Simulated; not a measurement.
# How much do the gradients of Th3P4 depend on the method?

Cell: an entry of the Crystallography Open Database (COD), its atoms then relaxed with PBE in this cell.

Space group I-43d (No. 220); a = 8.6000 Å.

| site | Wyckoff | site symmetry | x | y | z |
| --- | --- | --- | --- | --- | --- |
| Th | 12a | -4.. | 0.3750 | 0.0000 | 0.2500 |
| P | 16c | .3. | 0.0793 | 0.0793 | 0.0793 |

One atom of each set is listed; the run and its k-mesh use a cell of 14 atoms with edges of 7.45, 7.45, 7.45 Å.

First run. The numbers come from a DFT calculation (PBE, plane waves and PAW, scalar-relativistic, 420 eV cutoff, Γ-centred 5×5×5 k-points, Fermi–Dirac smearing 0.02 eV).

| site | V_zz (10²¹ V/m²) | η |
| --- | --- | --- |
| Th | 1.00 | 0.00 |
| P | -0.60 | 0.00 |

Second run. The same atoms and settings, except that the gradients are read without the response of the frozen cores to their surroundings (frozen_core: stored), which the first run includes.

Problem. What does the second run give?

Solution. 

| site | V_zz | η | change of V_zz |
| --- | --- | --- | --- |
| Th | 1.17 | 0.00 | +0.17 |
| P | -0.59 | 0.00 | +0.01 |

The largest change of V_zz is on Th, from 1.00 to 1.17. In per cent, |V_zz| changes by +17 on Th, -3 on P (all sites that start above 0.5).

Spin–orbit coupling is left out, which shifts gradients on Th by tens of per cent. With a gap of 0.2 eV on this mesh, small gradients can still move by 0.1 × 10²¹ V/m² or more as the k-mesh gets denser.

Of two timed runs behind this (inputs of 14 atoms), the shorter needed 16 s of wall time and the longer 41 s, on one thread of Intel Xeon 6975P-C (Granite Rapids). Launch command: `dft run input.yaml --threads 1 --pin off --max-ram 3072MiB --backend cpu --events-out ev --progress --plain --runs-dir out`. The hosts were shared with other jobs. The program was a development build.
